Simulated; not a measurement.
# LiHO: reading a single point

```
CELL_PARAMETERS angstrom
3.59782 0.00000 0.00000
0.00000 3.59782 0.00000
0.00000 0.00000 4.39734
ATOMIC_POSITIONS crystal
O 0.00000 0.50000 0.19410
O 0.50000 0.00000 0.80590
H 0.00000 0.50000 0.40720
H 0.50000 0.00000 0.59280
Li 0.00000 0.00000 0.00000
Li 0.50000 0.50000 0.00000
```

The numbers come from plane-wave PAW DFT: PBE, no spin polarisation, 420 eV, 7×7×6 Γ-centred k points, fermi-dirac occupations (width 0.1 eV). Nothing was relaxed.

- Formation energy: -1.55 eV an atom against the elements' usual phases (free molecules for gases, crystals otherwise, with no correction for O₂ or N₂), so it is bound against them; other compounds may still compete. Relaxing would lower it.
- Electronic structure: The gap is 4.17 eV, direct at the points sampled.
- Forces: The largest is on O2 (and as large on other atoms): 1.82 eV/Å, components (0.00, 0.00, 1.82). It makes 180° with the line to a nearest neighbour, H4 at 0.94 Å, pointing away from it.
- Band edges: Within 0.7 eV of the edges, the states project mainly on O p (97 %) below the gap and on Li s (45 %), O s (21 %) and H s (17 %) above it.

Origin: a database entry at a rescaled volume. Caveats: atoms or cell far from equilibrium.

Time and hardware: the run behind this (6 atoms in its input) needed 59 s (wall time) on one thread (processor not recorded). The program was a development build.
